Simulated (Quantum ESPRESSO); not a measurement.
LaTe: zone-centre phonons under several settings

```
CELL_PARAMETERS angstrom
0.00000 3.21800 3.21800
3.21800 0.00000 3.21800
3.21800 3.21800 0.00000
ATOMIC_POSITIONS crystal
La 0.00000 0.00000 0.00000
Te 0.50000 0.50000 0.50000
```

All runs used Quantum ESPRESSO 7.5; k mesh 7 × 7 × 7; relaxed cell; no spin polarisation.

```tsv
level	potentials	cutoff (eV)	occupations	volume (Å³/atom)	lowest optical mode without the field (cm⁻¹)
PBEsol	GBRV 1.5 PBEsol	612	methfessel-paxton, width 0.272 eV	32.61	156
PBE	SSSP 1.3 efficiency PBE	748	cold, width 0.136 eV	34.12	146
LDA	GBRV 1.5 LDA	612	cold, width 0.272 eV	?	?
```

Question: What stands in the row left open?

Answer: Volume 31.92 Å³/atom; lowest optical mode without the field 161 cm⁻¹.

Wall times: LDA phonon run, 3.4 min; PBEsol phonon run, 3.4 min; PBE phonon run, 7.8 min. They ran on one thread of AMD EPYC 9R45 (Zen 5). This isn't a like-for-like benchmark. The hosts were shared with other jobs.
